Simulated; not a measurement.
# HfO2 (P2_1/c): further runs, part 2 of 2

The steps go on from the part before.

### 3 Band structure, RPBE

input.yaml reads:

```yaml
crystal:
  lattice:
    - [5.118, 0.0, 0.0]
    - [0.0, 5.1857, 0.0]
    - [-0.8586630598, 0.0, 5.2138671406]
  atoms:
    - { symbol: Hf, position: [0.2755, 0.4603, 0.708] }
    - { symbol: Hf, position: [0.7245, 0.9603, 0.792] }
    - { symbol: Hf, position: [0.7245, 0.5397, 0.292] }
    - { symbol: Hf, position: [0.2755, 0.0397, 0.208] }
    - { symbol: O, position: [0.0742, 0.1684, 0.8467] }
    - { symbol: O, position: [0.9258, 0.6684, 0.6533] }
    - { symbol: O, position: [0.9258, 0.8316, 0.1533] }
    - { symbol: O, position: [0.0742, 0.3316, 0.3467] }
    - { symbol: O, position: [0.4487, 0.7419, 0.9801] }
    - { symbol: O, position: [0.5513, 0.2419, 0.5199] }
    - { symbol: O, position: [0.5513, 0.2581, 0.0199] }
    - { symbol: O, position: [0.4487, 0.7581, 0.4801] }
hamiltonian:
  xc: rpbe
  pseudopotentials: { kind: paw }
kpoints:
  mp_grid: { grid: [5, 5, 5] }
  band_path:
    path:
      - [[0.0, 0.0, 0.0], [0.0, 0.0, 0.5], [-0.4327310173, 0.0, 0.5726006525], [-0.5, 0.0, 0.5], [-0.5, 0.5, 0.5], [-0.5672689827, 0.5, 0.4273993475], [-0.5, 0.5, 0.0], [-0.5, 0.0, 0.0], [-0.5672689827, 0.0, 0.4273993475]]
      - [[-0.4327310173, 0.5, 0.5726006525], [0.0, 0.5, 0.5], [0.0, 0.5, 0.0]]
      - [[0.0, 0.0, 0.5], [0.0, 0.5, 0.5]]
    npoints: 10
scf:
  occupations: { method: fermi_dirac, width: 0.05 }
  n_extra_bands: 30
output:
  forces: true
  stress: true
  eigenvalues: true
  fatbands: false
  write_density: true
  write_potential: true
  elf: true
  volumetric_format: npy
```

Potentials or basis: built-in PAW.

The run is started by

```
$ dft run input.yaml --threads 2 --pin off --max-ram 5120MiB --backend cpu --events-out ev --progress --plain --runs-dir out
```

Log:

```text
Warning: RAYON_NUM_THREADS=2 ignored (pool sized by the plan → 2); use --threads N
scf.n_extra_bands = 30 over 76 filled bands (N_el = 152.0): the run solves 106 bands
[... 82 lines left out ...]
  k-point 2: bands = ["-46.0877", "-46.0815", "-46.0721", "-46.0721", "-15.0820", "-15.0633", "-15.0315", "-14.9899", "-14.9711", "-14.8688", "-14.7842", "-14.7794", "-14.7542", "-14.7302", "-14.7138", "-14.7010", "-3.3127", "-2.8040", "-2.4169", "-2.3643", "-2.0189", "-1.9716", "-1.9199", "-1.8004", "4.0450", "4.0468", "4.0609", "4.0623", "4.0648", "4.0713", "4.0730", "4.0741", "4.0770", "4.0799", "4.0816", "4.0849", "4.0877", "4.0886", "4.0911", "4.0932", "4.0949", "4.1005", "4.1016", "4.1024", "4.1150", "4.1183", "4.1302", "4.1325", "4.1374", "4.1431", "4.1488", "4.1638", "9.3404", "9.7209", "9.7314", "10.0218", "10.3274", "10.4577", "10.6152", "10.6870", "10.8143", "11.4611", "11.6162", "11.6921", "11.8472", "12.1713", "12.1717", "12.6349", "12.6562", "12.8709", "13.0258", "13.3568", "13.5753", "13.6113", "13.7165", "13.8985", "19.1277", "19.2562", "19.5405", "19.7206", "20.4671", "20.5622", "21.0592", "21.0976", "21.1711", "21.2390", "21.8731", "21.9413", "22.1480", "22.5079", "23.0141", "23.3002", "23.3708", "23.7920", "24.0011", "24.5867", "24.9732", "25.0121", "27.2571", "27.7377", "28.2322", "28.3694", "28.5103", "28.7718", "29.4624", "30.0576"]
  k-point 38: bands = ["-46.0847", "-46.0815", "-46.0743", "-46.0729", "-15.1443", "-15.1180", "-15.0720", "-15.0321", "-14.9053", "-14.8434", "-14.7888", "-14.7590", "-14.7332", "-14.7223", "-14.6847", "-14.6665", "-3.1301", "-2.8542", "-2.4977", "-2.4583", "-2.0656", "-1.9956", "-1.8051", "-1.7926", "4.0517", "4.0577", "4.0593", "4.0623", "4.0660", "4.0702", "4.0723", "4.0760", "4.0778", "4.0824", "4.0828", "4.0844", "4.0868", "4.0883", "4.0928", "4.0945", "4.0983", "4.0987", "4.1011", "4.1033", "4.1122", "4.1135", "4.1175", "4.1214", "4.1312", "4.1344", "4.1524", "4.1690", "9.5418", "9.7689", "9.9177", "10.1069", "10.2283", "10.3078", "10.4700", "10.5987", "11.1006", "11.4477", "11.6146", "11.8504", "11.9674", "12.0602", "12.4539", "12.6673", "12.7282", "13.0041", "13.0858", "13.1140", "13.3407", "13.3993", "13.5058", "13.6633", "19.0686", "19.2042", "19.6106", "19.8399", "20.2391", "20.2961", "20.5824", "20.7290", "20.9054", "21.2023", "21.7536", "22.0037", "22.3597", "22.4895", "23.0586", "23.5847", "23.7916", "24.2048", "24.3661", "24.8066", "25.2035", "25.7078", "25.9196", "26.4510", "27.1487", "27.4033", "27.8879", "28.2795", "30.2527", "30.4736"]
```

bands.tsv:

```text
[... 137 lines left out ...]
```

rho_z.tsv:

```text
# z_ang	rho[e/angstrom^3]
# format = dft-planar-average/11
# lattice	5.118000000	0.000000000	0.000000000
# lattice	0.000000000	5.185700000	0.000000000
# lattice	-0.858663060	0.000000000	5.213867141
# sites	12
# site	72	0.802075554	2.386977710	3.691417936
# site	72	3.027929857	4.979827710	4.129382775
# site	72	3.457261387	2.798722290	1.522449205
# site	72	1.231407084	0.205872290	1.084484365
# site	8	-0.347274413	0.873271880	4.414581308
# site	8	4.177279823	3.466121880	3.406219403
# site	8	4.606611353	4.312428120	0.799285833
# site	8	0.082057117	1.719578120	1.807647738
# site	8	1.454870935	3.847270830	5.110111185
# site	8	2.375134475	1.254420830	2.710689526
# site	8	2.804466005	1.338429170	0.103755956
# site	8	1.884202465	3.931279170	2.503177614
0.000000	6.512935e-1
0.146781	6.398964e-1
0.293561	6.286251e-1
0.440342	6.715897e-1
0.587122	8.143475e-1
0.733903	1.059691e0
[... 28 lines left out ...]
4.990539	6.286251e-1
5.137319	6.398964e-1
```

Run time: 44 s. Hardware: 2 threads of Arm Neoverse V2, shared host; peak memory 1.1 GiB.

What came out:

| Quantity | Value |
| --- | --- |
| Free energy | -67509.7263 eV |
| Pressure | 10.7 GPa |
| Largest force | 0.503 eV/Å |
| Band gap on the k mesh | 4.29 eV, indirect (least direct gap 4.36 eV) |
| Band gap along the path | 4.24 eV, indirect (least direct gap 4.31 eV) |

Forces on the atoms (eV/Å):
```
Hf   0.218  0.019  0.109
Hf  -0.218  0.019 -0.109
Hf  -0.218 -0.019 -0.109
Hf   0.218 -0.019  0.109
O   -0.425 -0.182 -0.197
O    0.425 -0.182  0.197
O    0.425  0.182  0.197
O   -0.425  0.182 -0.197
O   -0.193  0.029 -0.073
O    0.193  0.029  0.073
O    0.193 -0.029  0.073
O   -0.193 -0.029 -0.073
```

Stress tensor (GPa, compression positive):
```
10.70  0.00  0.70
 0.00 10.16  0.00
 0.70  0.00 11.34
```

Levels at the corners of the path, in eV from the valence-band top:
```csv
point,band 74,band 75,band 76,band 77,band 78,band 79
Γ,-0.47,-0.14,0.00,4.70,5.22,5.41
Y,-0.78,-0.46,-0.46,4.92,4.92,5.34
H,-0.71,-0.62,-0.34,4.47,4.67,5.57
C,-0.92,-0.49,-0.49,4.56,4.56,5.66
E,-0.99,-0.70,-0.70,4.74,4.74,5.43
M1,-0.98,-0.67,-0.67,4.75,4.75,5.46
A,-0.85,-0.56,-0.56,4.95,4.95,5.40
X,-0.53,-0.46,-0.09,4.24,5.28,5.36
H1,-0.71,-0.62,-0.34,4.47,4.67,5.57
M,-0.98,-0.67,-0.67,4.75,4.75,5.46
D,-0.89,-0.59,-0.59,5.10,5.10,5.27
Z,-0.78,-0.40,-0.40,5.22,5.22,5.70
Y,-0.78,-0.46,-0.46,4.92,4.92,5.34
D,-0.89,-0.59,-0.59,5.10,5.10,5.27
```

Caveat: the k mesh misses the band edges, so the gap on the mesh is wider than the one along the path; the pressure holds a Pulay correction of +0.7 GPa for the finite cutoff; spin-orbit coupling is left out, which moves the levels of the heavy elements; the PAW data sets come from PBE, with cores solved anew for the run's functional, which leaves a small shift of forces and pressure.

### 4 Single point, exchange-only PBE, 10.84 Å³/atom (volume scaled by 0.94)

input.yaml reads:

```yaml
crystal:
  lattice:
    - [5.0135217044, 0.0, 0.0]
    - [0.0, 5.079839684, 0.0]
    - [-0.8411344054, 0.0, 5.1074318236]
  atoms:
    - { symbol: Hf, position: [0.2755, 0.4603, 0.708] }
    - { symbol: Hf, position: [0.7245, 0.9603, 0.792] }
    - { symbol: Hf, position: [0.7245, 0.5397, 0.292] }
    - { symbol: Hf, position: [0.2755, 0.0397, 0.208] }
    - { symbol: O, position: [0.0742, 0.1684, 0.8467] }
    - { symbol: O, position: [0.9258, 0.6684, 0.6533] }
    - { symbol: O, position: [0.9258, 0.8316, 0.1533] }
    - { symbol: O, position: [0.0742, 0.3316, 0.3467] }
    - { symbol: O, position: [0.4487, 0.7419, 0.9801] }
    - { symbol: O, position: [0.5513, 0.2419, 0.5199] }
    - { symbol: O, position: [0.5513, 0.2581, 0.0199] }
    - { symbol: O, position: [0.4487, 0.7581, 0.4801] }
hamiltonian:
  xc: { exchange: pbe, correlation: none }
  pseudopotentials: { kind: paw }
kpoints:
  mp_grid: { grid: [5, 5, 5] }
scf:
  occupations: { method: fermi_dirac, width: 0.05 }
output:
  forces: true
  stress: true
  eigenvalues: true
  write_density: true
  write_potential: true
  elf: true
  volumetric_format: npy
```

The run is started by

```
$ dft run input.yaml --threads 2 --pin off --max-ram 5120MiB --backend cpu --events-out ev --progress --plain --runs-dir out
```

It took 19 s on 2 threads of Arm Neoverse V2, shared host; peak memory 0.64 GiB.

It converged, with:

| Quantity | Value |
| --- | --- |
| Free energy | -66912.4368 eV |
| Pressure | 46.6 GPa |
| Largest force | 0.875 eV/Å |
| Band gap on the k mesh | 4.53 eV, indirect (least direct gap 4.57 eV) |

Caveat: odd divisions of the mesh miss points on the zone boundary, where band edges often lie, so the gap on the mesh can be too wide; the pressure holds a Pulay correction of +0.9 GPa for the finite cutoff; spin-orbit coupling is left out, which moves the levels of the heavy elements; the PAW data sets come from PBE, with cores solved anew for the run's functional, which leaves a small shift of forces and pressure.

### 5 Single point, exchange-only PBE, 11.07 Å³/atom (volume scaled by 0.96)

Edit input.yaml of step 4 so:

```diff
@@ -2,5 +2,5 @@
   lattice:
-    - [5.0135217044, 0.0, 0.0]
-    - [0.0, 5.079839684, 0.0]
-    - [-0.8411344054, 0.0, 5.1074318236]
+    - [5.0488293586, 0.0, 0.0]
+    - [0.0, 5.1156143815, 0.0]
+    - [-0.8470580823, 0.0, 5.1434008384]
   atoms:
```

The run is started by

```
$ dft run input.yaml --threads 2 --pin off --max-ram 5120MiB --backend cpu --events-out ev --progress --plain --runs-dir out
```

Wall time 19 s (2 threads of Arm Neoverse V2, shared host); peak memory 0.65 GiB.

The run converged. Its results:

```
Free energy            : -66913.1750 eV
Pressure               : 39.1 GPa
Largest force          : 0.786 eV/Å
Band gap on the k mesh : 4.45 eV, indirect (least direct gap 4.50 eV)
```

Caveat: odd divisions of the mesh miss points on the zone boundary, where band edges often lie, so the gap on the mesh can be too wide; the pressure holds a Pulay correction of +0.9 GPa for the finite cutoff; spin-orbit coupling is left out, which moves the levels of the heavy elements; the PAW data sets come from PBE, with cores solved anew for the run's functional, which leaves a small shift of forces and pressure.

### 6 Single point, exchange-only PBE, 11.30 Å³/atom (volume scaled by 0.98)

Edit input.yaml of step 5 so:

```diff
@@ -2,5 +2,5 @@
   lattice:
-    - [5.0488293586, 0.0, 0.0]
-    - [0.0, 5.1156143815, 0.0]
-    - [-0.8470580823, 0.0, 5.1434008384]
+    - [5.0836499717, 0.0, 0.0]
+    - [0.0, 5.1508955956, 0.0]
+    - [-0.8529000468, 0.0, 5.1788736893]
   atoms:
```

Potentials or basis: built-in PAW.

The run is started by

```
$ dft run input.yaml --threads 2 --pin off --max-ram 5120MiB --backend cpu --events-out ev --progress --plain --runs-dir out
```

It took 19 s on 2 threads of Arm Neoverse V2, shared host; peak memory 0.65 GiB.

The run converged. Its results:

- Free energy: -66913.7912 eV
- Pressure: 32.3 GPa
- Largest force: 0.703 eV/Å
- Band gap on the k mesh: 4.38 eV, indirect (least direct gap 4.43 eV)

Caveat: odd divisions of the mesh miss points on the zone boundary, where band edges often lie, so the gap on the mesh can be too wide; the pressure holds a Pulay correction of +0.9 GPa for the finite cutoff; spin-orbit coupling is left out, which moves the levels of the heavy elements; the PAW data sets come from PBE, with cores solved anew for the run's functional, which leaves a small shift of forces and pressure.

### 7 Single point, exchange-only PBE, 11.53 Å³/atom

Edit input.yaml of step 6 so:

```diff
@@ -2,5 +2,5 @@
   lattice:
-    - [5.0836499717, 0.0, 0.0]
-    - [0.0, 5.1508955956, 0.0]
-    - [-0.8529000468, 0.0, 5.1788736893]
+    - [5.118, 0.0, 0.0]
+    - [0.0, 5.1857, 0.0]
+    - [-0.8586630598, 0.0, 5.2138671406]
   atoms:
@@ -29,5 +29 @@
   eigenvalues: true
-  write_density: true
-  write_potential: true
-  elf: true
-  volumetric_format: npy
```

The run is started by

```
$ dft run input.yaml --threads 2 --pin off --max-ram 5120MiB --backend cpu --events-out ev --progress --plain --runs-dir out
```

It took 16 s on 2 threads of Arm Neoverse V2, shared host; peak memory 0.66 GiB.

It converged, with:

```
Free energy            : -66914.2949 eV
Pressure               : 26.1 GPa
Largest force          : 0.627 eV/Å
Band gap on the k mesh : 4.30 eV, indirect (least direct gap 4.36 eV)
```

Caveat: odd divisions of the mesh miss points on the zone boundary, where band edges often lie, so the gap on the mesh can be too wide; the pressure holds a Pulay correction of +0.9 GPa for the finite cutoff; spin-orbit coupling is left out, which moves the levels of the heavy elements; the PAW data sets come from PBE, with cores solved anew for the run's functional, which leaves a small shift of forces and pressure.

### 8 Single point, exchange-only PBE, 11.76 Å³/atom (volume scaled by 1.02)

Edit input.yaml of step 7 so:

```diff
@@ -2,5 +2,5 @@
   lattice:
-    - [5.118, 0.0, 0.0]
-    - [0.0, 5.1857, 0.0]
-    - [-0.8586630598, 0.0, 5.2138671406]
+    - [5.1518950275, 0.0, 0.0]
+    - [0.0, 5.220043385, 0.0]
+    - [-0.8643497359, 0.0, 5.2483970684]
   atoms:
```

The run is started by

```
$ dft run input.yaml --threads 2 --pin off --max-ram 5120MiB --backend cpu --events-out ev --progress --plain --runs-dir out
```

Run time: 14 s. Hardware: 2 threads of Arm Neoverse V2, shared host; peak memory 0.66 GiB.

The run converged. Its results:

```
Free energy            : -66914.6974 eV
Pressure               : 20.5 GPa
Largest force          : 0.557 eV/Å
Band gap on the k mesh : 4.23 eV, indirect (least direct gap 4.29 eV)
```

Caveat: odd divisions of the mesh miss points on the zone boundary, where band edges often lie, so the gap on the mesh can be too wide; the pressure holds a Pulay correction of +0.9 GPa for the finite cutoff; spin-orbit coupling is left out, which moves the levels of the heavy elements; the PAW data sets come from PBE, with cores solved anew for the run's functional, which leaves a small shift of forces and pressure.

### 9 Single point, exchange-only PBE, 11.99 Å³/atom (volume scaled by 1.04)

Edit input.yaml of step 8 so:

```diff
@@ -2,5 +2,5 @@
   lattice:
-    - [5.1518950275, 0.0, 0.0]
-    - [0.0, 5.220043385, 0.0]
-    - [-0.8643497359, 0.0, 5.2483970684]
+    - [5.1853498288, 0.0, 0.0]
+    - [0.0, 5.2539407204, 0.0]
+    - [-0.8699625537, 0.0, 5.2824785238]
   atoms:
@@ -29 +29,5 @@
   eigenvalues: true
+  write_density: true
+  write_potential: true
+  elf: true
+  volumetric_format: npy
```

Potentials or basis: built-in PAW.

The run is started by

```
$ dft run input.yaml --threads 2 --pin off --max-ram 5120MiB --backend cpu --events-out ev --progress --plain --runs-dir out
```

Run time: 21 s. Hardware: 2 threads of Arm Neoverse V2, shared host; peak memory 0.66 GiB.

The run converged. Its results:

```
Free energy            : -66915.0078 eV
Pressure               : 15.5 GPa
Largest force          : 0.494 eV/Å
Band gap on the k mesh : 4.16 eV, indirect (least direct gap 4.22 eV)
```

Caveat: odd divisions of the mesh miss points on the zone boundary, where band edges often lie, so the gap on the mesh can be too wide; the pressure holds a Pulay correction of +0.8 GPa for the finite cutoff; spin-orbit coupling is left out, which moves the levels of the heavy elements; the PAW data sets come from PBE, with cores solved anew for the run's functional, which leaves a small shift of forces and pressure.

### 10 Single point, exchange-only PBE, 12.22 Å³/atom (volume scaled by 1.06)

Edit input.yaml of step 9 so:

```diff
@@ -2,5 +2,5 @@
   lattice:
-    - [5.1853498288, 0.0, 0.0]
-    - [0.0, 5.2539407204, 0.0]
-    - [-0.8699625537, 0.0, 5.2824785238]
+    - [5.2183784252, 0.0, 0.0]
+    - [0.0, 5.2874062132, 0.0]
+    - [-0.8755038659, 0.0, 5.316125791]
   atoms:
@@ -29,5 +29 @@
   eigenvalues: true
-  write_density: true
-  write_potential: true
-  elf: true
-  volumetric_format: npy
```

The run is started by

```
$ dft run input.yaml --threads 2 --pin off --max-ram 5120MiB --backend cpu --events-out ev --progress --plain --runs-dir out
```

Run time: 14 s. Hardware: 2 threads of Arm Neoverse V2, shared host; peak memory 0.68 GiB.

The run converged. Its results:

```
Free energy            : -66915.2339 eV
Pressure               : 10.8 GPa
Largest force          : 0.438 eV/Å
Band gap on the k mesh : 4.09 eV, indirect (least direct gap 4.16 eV)
```

Caveat: odd divisions of the mesh miss points on the zone boundary, where band edges often lie, so the gap on the mesh can be too wide; the pressure holds a Pulay correction of +0.8 GPa for the finite cutoff; spin-orbit coupling is left out, which moves the levels of the heavy elements; the PAW data sets come from PBE, with cores solved anew for the run's functional, which leaves a small shift of forces and pressure.

### 11 Equation of state, exchange-only PBE

This step only gathers the single runs of the series.

Results:

| Quantity | Value |
| --- | --- |
| Equilibrium volume | 12.86 Å³/atom (rough: see the caveat) |
| Bulk modulus at fixed shape and positions | 192 GPa (rough) |

Energy against volume, from the lowest point:
```csv
volume (Å³/atom),energy (meV/atom)
10.840,233.09
11.070,171.58
11.301,120.23
11.532,78.25
11.762,44.71
11.993,18.85
12.223,0.00
```

Caveat: the potentials were made for another functional, which shifts forces and pressure; the minimum lies near or beyond the end of the volumes run; the cell was scaled at fixed shape and fractional positions, which overstates the stiffness of a crystal with free parameters, most of all of layers and chains.

### 12 Summary

```csv
task,level,points for each segment of the path,gap on the mesh (eV),pressure (GPa),largest force (eV/Å)
band structure,PBE,10,4.21,5.9,0.48
band structure,RPBE,10,4.29,10.7,0.50
equation of state,exchange-only PBE,-,-,-,-
```

Alike in all rows: potentials or basis built-in PAW; no spin polarisation; cell as given; k mesh 5 × 5 × 5; cutoff (eV) 420; smearing fermi-dirac 0.05 eV.

Caveats: the k mesh misses the band edges, so the gap on the mesh is wider than the one along the path (some runs); spin-orbit coupling is left out, which moves the levels of the heavy elements (some runs); the PAW data sets come from PBE, with cores solved anew for the run's functional, which leaves a small shift of forces and pressure (some runs); the potentials were made for another functional, which shifts forces and pressure (some runs); the minimum lies near or beyond the end of the volumes run (some runs); the cell was scaled at fixed shape and fractional positions, which overstates the stiffness of a crystal with free parameters, most of all of layers and chains (some runs).

Absolute energies hang on the potentials; compare differences alone.

### 13 How close it comes

Step 2. A measured gap of HfO2 is 5.54 eV (indirect; quoted in “Temperature dependence of self-trapped exciton luminescence in nanostructured hafnia powder”, 2021, arxiv:2112.02602); the calculated 4.15 eV misses it by -1.39 eV. Spin-orbit coupling on Hf is left out. The value is that of PBE, without temperature or zero-point motion. Semilocal functionals fall short of measured gaps as a rule.

Step 3. A measured gap of HfO2 is 5.54 eV (indirect; quoted in “Temperature dependence of self-trapped exciton luminescence in nanostructured hafnia powder”, 2021, arxiv:2112.02602); the calculated 4.24 eV misses it by -1.30 eV. Spin-orbit coupling on Hf is left out. The value is that of RPBE, without temperature or zero-point motion. Semilocal functionals fall short of measured gaps as a rule.
